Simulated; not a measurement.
Wanted: the native input for a run.

* Task: single point
* Functional: PBEsol
* Potentials or basis: built-in PAW
* Cutoff: 420 eV (not typed: the program's choice for these potentials)
* k mesh: 5 × 7 × 3
* Occupations: fermi-dirac, width 0.05 eV
* Spin: no spin polarisation

ZrSe3:

```
CELL_PARAMETERS angstrom
5.41090 0.00000 0.00000
0.00000 3.74880 0.00000
-1.22942 0.00000 9.36363
ATOMIC_POSITIONS crystal
Zr 0.71500 0.75000 0.34400
Zr 0.28500 0.25000 0.65600
Se 0.11200 0.75000 0.83100
Se 0.88800 0.25000 0.16900
Se 0.54400 0.75000 0.82600
Se 0.45600 0.25000 0.17400
Se 0.23800 0.75000 0.44600
Se 0.76200 0.25000 0.55400
```

These files were run (other wordings do the same):

input.yaml

```yaml
crystal:
  lattice:
    - [5.4109, 0.0, 0.0]
    - [0.0, 3.7488, 0.0]
    - [-1.2294209091, 0.0, 9.3636349901]
  atoms:
    - { symbol: Zr, position: [0.715, 0.75, 0.344] }
    - { symbol: Zr, position: [0.285, 0.25, 0.656] }
    - { symbol: Se, position: [0.112, 0.75, 0.831] }
    - { symbol: Se, position: [0.888, 0.25, 0.169] }
    - { symbol: Se, position: [0.544, 0.75, 0.826] }
    - { symbol: Se, position: [0.456, 0.25, 0.174] }
    - { symbol: Se, position: [0.238, 0.75, 0.446] }
    - { symbol: Se, position: [0.762, 0.25, 0.554] }
hamiltonian:
  xc: pbesol
  pseudopotentials: { kind: paw }
kpoints:
  mp_grid: { grid: [5, 7, 3] }
scf:
  occupations: { method: fermi_dirac, width: 0.05 }
output:
  forces: true
  stress: true
  eigenvalues: true
```

Potentials or basis: built-in PAW.

Run with:

```bash
$ dft run input.yaml --threads 4 --pin off --max-ram 11264MiB --backend cpu --events-out ev --progress --plain --runs-dir out
```

Results of the run:

The pressure is -0.4 GPa and the largest force is 0.273 eV/Å. The band gap on the k mesh is 0.53 eV, indirect (least direct gap 0.60 eV).

Caveat: odd divisions of the mesh miss points on the zone boundary, where band edges often lie, so the gap on the mesh can be too wide; this functional lacks dispersion, which binds the layers, so the pressure and a relaxed spacing across them are unreliable; the PAW data sets come from PBE, with cores solved anew for the run's functional, which leaves a small shift of forces and pressure.

It took 2.9 s on 4 threads of Intel(R) Xeon(R) 6975P-C (Granite Rapids), on a shared host, peak memory 0.82 GiB.
